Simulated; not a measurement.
# CdS with Cl replacing S, one structure, two calculations

Cell: a supercell of CdS (zinc blende type, F-43m) built from a structure deposited in the COD, with the ions relaxed around the defect (PBE).

Space group F-43m (No. 216); a = 17.4990 Å.

```csv
site,Wyckoff,site symmetry,x,y,z
Cd1,16e,.3m,0.4095,0.0905,0.4095
Cd3,24g,2.mm,0.7500,0.0836,0.7500
Cd5,48h,..m,0.7515,0.9169,0.5831
Cd14,4d,-43m,0.7500,0.7500,0.7500
Cd18,16e,.3m,0.0833,0.5833,0.9167
Cl,4a,-43m,0.5000,0.0000,0.5000
S29,48h,..m,0.6669,0.9986,0.6669
S32,16e,.3m,0.8332,0.8332,0.6668
S36,16e,.3m,0.1666,0.6666,0.8334
S42,24f,2.mm,0.0000,0.6663,0.0000
```

One atom of each set is listed; the run and its k-mesh use a cell of 54 atoms with edges of 12.37, 12.37, 12.37 Å.

First run. Method: Kohn–Sham DFT, PBE, plane waves and PAW, scalar-relativistic, 420 eV cutoff, Γ-centred 2×2×2 k-points, Fermi–Dirac smearing 0.01 eV, cell charge +1.

```json
{"site": "Cd1", "V_zz (10²¹ V/m²)": "15.61", "η": "0.00"}
{"site": "Cd3", "V_zz (10²¹ V/m²)": "0.86", "η": "0.66"}
{"site": "Cd5", "V_zz (10²¹ V/m²)": "1.10", "η": "1.00"}
{"site": "Cd18", "V_zz (10²¹ V/m²)": "0.14", "η": "0.00"}
{"site": "Cl", "V_zz (10²¹ V/m²)": "0.00", "η": "–"}
{"site": "S29", "V_zz (10²¹ V/m²)": "1.30", "η": "0.16"}
{"site": "S32", "V_zz (10²¹ V/m²)": "-0.062", "η": "0.00"}
{"site": "S36", "V_zz (10²¹ V/m²)": "-0.29", "η": "0.00"}
{"site": "S42", "V_zz (10²¹ V/m²)": "0.26", "η": "0.18"}
```

Second run. The same atoms and settings, except that the functional is r2SCAN and the cutoff is 500 eV.

Question: What does the second run give?

Answer: 

| site | V_zz | η | change of V_zz |
| --- | --- | --- | --- |
| Cd1 | 16.71 | 0.00 | +1.10 |
| Cd3 | 0.93 | 0.65 | +0.07 |
| Cd5 | -1.20 | 0.99 | – |
| Cd18 | 0.17 | 0.00 | +0.03 |
| Cl | 0.00 | – | 0.00 |
| S29 | 1.25 | 0.21 | -0.05 |
| S32 | -0.068 | 0.00 | -0.01 |
| S36 | -0.30 | 0.00 | -0.01 |
| S42 | 0.23 | 0.17 | -0.03 |

The largest change of V_zz along a kept axis is on Cd1, from 15.61 to 16.71. In per cent, |V_zz| changes by +7 to +8 on Cd, -4 on S (all sites that start above 0.5, bar those whose gradient vanishes or changes sign or whose main axis turns by over 40°). On Cd5 the largest principal value lies along another axis in the second run, so the two V_zz can't be compared directly. Other sites without a gradient aren't listed.

The defect repeats with the cell of 54 atoms, so it feels its images: sites between two images don't show the values beside a lone defect, and zeros or small values of η there can come from the images' arrangement. The relaxation keeps the site symmetry -43m of the start, so the impurity can't leave its site; a start off the site could end lower. A uniform background compensates the cell's charge.
For the first run: Without spin–orbit coupling (the program notes it for Cd) the gradients can shift by some per cent, and by up to a factor of two, as the program warns.
For the second run: Without spin–orbit coupling (the program notes it for Cd) the gradients can shift by some per cent, and by up to a factor of two, as the program warns.

Timing: of two timed runs behind this (inputs of 54 atoms), the shorter took 2.5 min of wall time and the longer 3 min, on 4 threads of Arm Neoverse V2 or Intel Xeon Platinum 8259CL (Skylake/Cascade Lake). Launch command: `dft run input.yaml --threads 4 --pin off --max-ram 8192MiB --backend cpu --events-out ev --progress --plain --runs-dir out`. The hosts were shared, so the times are rough. The program was a development build.
